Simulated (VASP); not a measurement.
# Settings for SnS₂: Mössbauer parameters

SnS₂, P-3m1 (no. 164), 3 atoms in the cell. PBE, Moessbauer parameters; PAW potentials Sn_d, S (PBE set). VASP 6.6.1.

Wanted: quadrupole splitting within 0.02 mm/s.

POSCAR:
```
SnS2
1.0
    3.6390000000      0.0000000000      0.0000000000
   -1.8195000000      3.1514664444      0.0000000000
    0.0000000000      0.0000000000      5.8680000000
Sn S
1 2
Direct
    0.0000000000      0.0000000000      0.0000000000
    0.6666666667      0.3333333333      0.7500000000
    0.3333333333      0.6666666667      0.2500000000
```

The series start from ENCUT (eV): 400; k mesh: 12 × 12 × 7; EDIFF (eV): 1e-7; PREC: Accurate; LREAL: no; ALGO: Normal. Each series keeps the choices made before it, and each single choice may use up half of a tolerance.

## ENCUT (eV)

| ENCUT (eV) | Quadrupole splitting, largest deviation (mm/s) | SCF iterations | Time (s) |
|---|---|---|---|
| 300 | 0.000 | 14 | 12 |
| 350 | 0.000 | 14 | 13 |
| 400 | 0.000 | 14 | 17 |
| 450 | 0.000 | 14 | 24 |
| 550 | 0.000 | 14 | 33 |
| 650 (reference) | 0.000 | 14 | 45 |

Chosen: 300, the loosest value from which every tighter one stays within half of the tolerance.

## k mesh

| k mesh | Quadrupole splitting, largest deviation (mm/s) | SCF iterations | Time (s) |
|---|---|---|---|
| 2 × 2 × 2 | 0.873 | 14 | 3.4 |
| 3 × 3 × 2 | 0.262 | 14 | 2.9 |
| 4 × 4 × 3 | 0.070 | 14 | 3.4 |
| 5 × 5 × 3 | 0.022 | 14 | 3.3 |
| 7 × 7 × 4 | 0.004 | 14 | 5.1 |
| 8 × 8 × 5 | 0.002 | 14 | 7.8 |
| 10 × 10 × 6 | 0.000 | 14 | 11 |
| 12 × 12 × 7 | 0.000 | 14 | 12 |
| 15 × 15 × 8 | 0.000 | 14 | 20 |
| 17 × 17 × 9 (reference) | 0.000 | 14 | 25 |

Chosen: 7 × 7 × 4.

## EDIFF (eV)

| EDIFF (eV) | Quadrupole splitting, largest deviation (mm/s) | SCF iterations | Time (s) |
|---|---|---|---|
| 0.0001 | 0.000 | 10 | 3.4 |
| 1e-5 | 0.000 | 12 | 4.1 |
| 1e-6 | 0.000 | 14 | 4.8 |
| 1e-7 | 0.000 | 14 | 5.1 |
| 1e-8 (reference) | 0.000 | 15 | 5.3 |

Chosen: 0.0001.

## PREC

| PREC | Quadrupole splitting, largest deviation (mm/s) | SCF iterations | Time (s) |
|---|---|---|---|
| Accurate | 0.000 | 10 | 3.4 |
| Normal | 0.000 | 10 | 2.2 |

Chosen: Accurate; Normal would be accurate enough too and is faster here.

## LREAL

| LREAL | Quadrupole splitting, largest deviation (mm/s) | SCF iterations | Time (s) |
|---|---|---|---|
| no | 0.000 | 10 | 3.4 |
| Auto | 0.000 | 10 | 4.5 |

Chosen: no; no other choice that stays within half of the tolerance saves 30 % of the time.

## ALGO

| ALGO | Quadrupole splitting, largest deviation (mm/s) | SCF iterations | Time (s) |
|---|---|---|---|
| Normal | 0.000 | 10 | 3.4 |
| Fast | 0.000 | 11 | 4.0 |
| All | 0.001 | 13 | 4.5 |

Chosen: Normal.

## All choices together

| Input | Quadrupole splitting, largest deviation (mm/s) | Time (s) |
|---|---|---|
| defaults, on a 10 × 10 × 6 mesh (naive) | 0.007 | 2.9 |
| chosen settings | 0.004 | 3.4 |
| reference settings throughout | 0.000 | 92 |

The tolerance is met.

Values of the reference run: Quadrupole splitting: -0.0879 mm/s.

## The input

INCAR:
```
ALGO     = Normal         # electronic algorithm
EDIFF    = 1E-4           # SCF threshold, eV
ENCUT    = 300            # plane-wave cutoff, eV
GGA      = PE             # functional
ISMEAR   = 0              # smearing method
KPAR     = 2            
LASPH    = True           # aspherical terms in the spheres
LCHARG   = False          # write CHGCAR
LEFG     = True         
LREAL    = False          # projectors in reciprocal space
LWAVE    = False          # write WAVECAR
NELM     = 120            # most SCF steps
PREC     = Accurate       # precision mode
QUAD_EFG = -132 -67.8   
SIGMA    = 0.02           # smearing width, eV
```

KPOINTS:
```
Automatic mesh
0
Gamma
  7 7 4
  0 0 0
```

Commands:
```
cat potpaw_PBE.64/Sn_d/POTCAR potpaw_PBE.64/S/POTCAR > POTCAR
mpirun -np 2 vasp_std > vasp.out
```

The naive input happens to agree within the tolerance here, in 2.9 s.

The chosen input took VASP 6.6.1 3.4 s on 2 cores (Intel Xeon 6975P-C (Granite Rapids)), a shared host.

## An input that fails: one k point for a small cell

It runs to its end, but against the unchanged starting input it is off by 2.493 mm/s in the quadrupole splitting.

k mesh: 12 × 12 × 7 becomes 1 × 1 × 1.

Changes against the starting input:
```
- KPAR = 2
```
